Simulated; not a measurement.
**BN: the effect of functional**

The system is BN.

```xyz
2
Lattice="0.0000 3.4240 2.1219 1.2261 0.0000 2.1219 1.2261 3.4240 0.0000" Properties=species:S:1:pos:R:3 pbc="T T T"
N     1.2261    3.4240    2.8291
B     1.2261    3.4240    0.0002
```

Measurements of this composition are mostly on another form, of space group No. 194.

The cell isn't the ideal one: volume scaled by 0.94.

Alike in all runs:

```yaml
Program: an electronic-structure code
Task: single point
Potentials_or_basis: all-electron LAPW, scalar-relativistic
Basis_error_allowed: 0.001 eV/atom
k_mesh: 13 × 13 × 13
Occupations: fermi-dirac, width 0.05 eV
Spin: no spin polarisation
```

```csv
functional,cutoff,gap on the mesh (eV),pressure (GPa)
LDA,550 eV (chosen from the basis error),3.73,11.4
PBEsol,548 eV (chosen from the basis error),3.83,16.6
r2SCAN,547 eV (chosen from the basis error),?,?
```

Q: What does the run with functional r2SCAN give?

A: gap on the mesh 4.42 eV; pressure 15.7 GPa.

Caveats: an odd mesh through Γ misses points on the zone boundary, where band edges often lie.

Wall times with 2 atoms in the input: PBEsol single point, 54 s; LDA single point, 54 s; r2SCAN single point, 63 s. They ran on one thread of Intel Xeon at 2.7 GHz. Each time covers all that its run computed. The hosts were shared with other jobs. The program was a development build.
